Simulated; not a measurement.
# TaP (I4_1/amd): zero-pressure volume and bulk modulus with RPBE + D4

The task here is to estimate one member of a computed series from the others.

Method: DFT RPBE + D4, scalar-relativistic, plane waves, PAW.

1 further run of the same task is left out (set aside as unsound or not needed). Runs told in other sessions of the task aren't counted.

## The structure to begin with

Symmetry: I4_1/amd, No. 141, tetragonal system. Conventional cell: a = 3.495 Å, b = 3.495 Å, c = 10.340 Å, α = 90.00°, β = 90.00°, γ = 90.00°. Ta (site symmetry -4m2) is surrounded by 4 P at 2.47 Å. P (site symmetry -4m2) has 4 Ta at 2.47 Å in its first shell of neighbours.

Structure file:

```cif
data_structure
_symmetry_space_group_name_H-M 'I4_1/amd:1'
_symmetry_Int_Tables_number 141
_cell_length_a 3.4950
_cell_length_b 3.4950
_cell_length_c 10.3402
_cell_angle_alpha 90.000
_cell_angle_beta 90.000
_cell_angle_gamma 90.000
_cell_volume 126.30
loop_
_atom_site_label
_atom_site_type_symbol
_atom_site_symmetry_multiplicity
_atom_site_Wyckoff_symbol
_atom_site_fract_x
_atom_site_fract_y
_atom_site_fract_z
_atom_site_occupancy
Ta1 Ta 4 a 0.00000 0.00000 0.00000 1
P1 P 4 b 0.50000 0.50000 0.00000 1
```

At PBE, an earlier run found 2.07 GPa for this cell of 15.788 Å³/atom (10×10×10 mesh), no gap.

Set-up of the first run:

File input.yaml:

```yaml
crystal:
  lattice:
    - [-1.7474786266, 1.7474786266, 5.1700954201]
    - [1.7474786266, -1.7474786266, 5.1700954201]
    - [1.7474786266, 1.7474786266, -5.1700954201]
  atoms:
    - { symbol: Ta, position: [0.0, 0.0, 0.0] }
    - { symbol: Ta, position: [0.75, 0.25, 0.5] }
    - { symbol: P, position: [0.5, 0.5, 0.0] }
    - { symbol: P, position: [0.25, 0.75, 0.5] }
basis:
  ecutwfc: 420
  ecutrho_ratio: 4
kpoints:
  mp_grid: { grid: [10, 10, 10] }
hamiltonian:
  xc: rpbe
  dispersion: d4
scf:
  occupations: { method: gaussian, width: 0.05 }
output:
  forces: true
  stress: true
  eigenvalues: true
relax:
  f_tol: 0.02
  max_steps: 40
  cell: { stress_tol: 0.2, fix: [volume] }
```

Started as:

```
> dft run input.yaml --threads 4 --pin off --max-ram 8192MiB --backend cpu --events-out ev --progress --plain --runs-dir out
```

Steps of the session up to this table: At the given cell; Stepping to 15.462 Å³/atom; Stepping to 15.494 Å³/atom; Volume × 0.98 of the new zero; Volume × 1.02 of the new zero; Volume × 0.96 of the new zero; Volume × 1.04 of the new zero.

One table of the session follows, with a row left open; its other results are not shown here.

It belongs to the step «Energy and pressure against volume». 

| volume (Å³/atom) | energy (meV/atom) | pressure (GPa) |
| --- | --- | --- |
| 14.874 | 14.40 | 7.69 |
| 15.184 | 3.48 | 3.64 |
| 15.494 | 0.00 | 0.02 |
| 15.804 | ? | ? |
| 16.114 | 12.41 | -6.13 |

**Question.** Estimate the row for volume (Å³/atom) = 15.804.

Worked estimate for «energy (meV/atom)». A straight line through the neighbours (15.494, 0.00) and (16.114, 12.41) gives 0.00 + (12.41 − 0.00) × (15.804 − 15.494) / (16.114 − 15.494) = 6.21; a parabola fitted to 3 rows on both sides gives 2.98.

**Answer.** energy (meV/atom): 3.22; pressure (GPa): -3.26. In «energy (meV/atom)» the line misses by +2.99 and the parabola by -0.24.

Time and hardware: 8 of the runs behind this (inputs of 4 atoms) needed 5.7 to 11 s of wall time each (median 9 s), on 4 threads of Arm Neoverse V2. Of these: PBE fixed-volume relaxation, 11 s. The hosts were shared, so the times are rough. The program was a development build.
